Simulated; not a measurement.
## TiAl: energy along a strain

TiAl, P-6m2, a = 2.848 Å, c = 4.620 Å. The structure is a Materials Project entry; whether it is the stable form wasn't checked. The program: PBEsol, PAW, 420 eV, Γ-centred 24×24×14 mesh on 2 atoms, Gaussian smearing 0.15 eV; no spin polarisation. Cell vectors (Å): 2.848 0.000 0.000; -1.424 2.466 0.000; 0.000 0.000 4.620. The cell is strained by x per cent times the pattern (1 1 0 0 0 0) in the order xx yy zz yz xz xy (engineering shears), with fractional coordinates held. y is the free energy over the start, V0 = 16.224 Å³/atom. Points with a strain past 8.5 % were computed too (3) and aren't used here.

| x (%) | y (meV/atom) |
| --- | --- |
| -7.50 | ? |
| -5.00 | 72.71 |
| -2.50 | 17.17 |
| 0.00 | 0.00 |
| 2.50 | 14.21 |
| 5.00 | 54.35 |
| 7.50 | 115.85 |

Question: Fit y = c1 x + c2 x² + c3 x³ to the other rows, get the stiffness along the pattern, and predict the missing energy.

Answer: Least squares on the rows shown. y = −0.32039 x + 2.5435 x² − 0.059064 x³. The clamped-ion stiffness p·C·p = 2 × 25.43 eV × 160.2 / 16.224 Å³ = 502 GPa; c1 is there for the stress left in the start, which by itself gives a slope of -0.19 meV/atom per %. At x = -7.50 the fit asked for gives 170.39 meV/atom. The run gave 175.49 meV/atom, so the fit is 5.10 meV/atom too low, 2.9 % of the span of the series, against an rms of 0.24 meV/atom on the fitted rows. The row lies outside the fitted range. With a term in x⁴ added, a fit to the same known rows predicts 174.67 meV/atom, so most of the miss is curvature that the known rows already hold.

Cost: 10 runs of about 2.5 core-minutes in all, on Arm Neoverse V2 (shared hosts).